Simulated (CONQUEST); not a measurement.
Input of a CONQUEST 1.3 run:

File Conquest_input:

```
IO.Title SiRu
IO.Coordinates coords.dat
IO.FractionalAtomicCoords F
IO.Iprint 2
IO.Iprint_init 1
General.NumberOfSpecies 2
General.PseudopotentialType hamann
General.DistanceUnits A
General.FunctionalType 102
General.DifferentFunctional T
AtomMove.TypeOfRun static
AtomMove.FullStress T
Grid.GridCutoff 120
DM.SolutionMethod diagon
Diag.MPMesh T
Diag.GammaCentred T
Diag.MPMeshX 7
Diag.MPMeshY 7
Diag.MPMeshZ 7
Diag.kT 0.00099223
minE.SCTolerance 1e-6
SC.MaxIters 100
IO.AtomChargeOutput T
Spin.SpinPolarised T
Spin.FixSpin F
SC.LinearMixingFactor 0.3
SC.MaxPulay 8
SC.AbsResidual T
SC.LateStageReset 10
SC.KerkerPreCondition T
IO.DumpChargeDensity T
IO.DumpTotPot T
%block ChemicalSpeciesLabel
1 101.070 Ru
2 28.090 Si
%endblock
%block Ru
Atom.SpinNeUp 7.8250
Atom.SpinNeDn 8.1750
%endblock
%block Si
Atom.SpinNeUp 2.0000
Atom.SpinNeDn 2.0000
%endblock
```

coords.dat

```
    2.9161240700     0.0000000000     0.0000000000
    0.0000000000     2.9161240700     0.0000000000
    0.0000000000     0.0000000000     2.9161240700
2
  0.0301060649   2.9128667594   2.8158939696 1 T T T
  1.4854531884   1.4421866556   1.4493865659 2 T T T
```

Potentials or basis: PseudoDojo NC PBE, DZP, grid cutoff 120 Ha.

Command:

```console
$ Conquest
```

**Question.** Estimate the pressure.

**Answer.** 14.4 GPa.

**Question.** Estimate the Mulliken charges.

**Answer.** Ru +0.52; Si -0.52 e.

Stress tensor (GPa, compression positive):
```
14.23 -0.03 -0.01
-0.03 14.50 -0.24
-0.01 -0.24 14.45
```

Caveat: the log labels positions in bohr as Å; the potentials were made for another functional, which shifts forces and pressure; the basis of atomic orbitals isn't converged, which shifts pressures, moduli and gaps.

Time and hardware: the revPBE single point behind this took 2.6 min on one thread of Intel Xeon 6975P-C (Granite Rapids). The host was shared, so the time is rough.
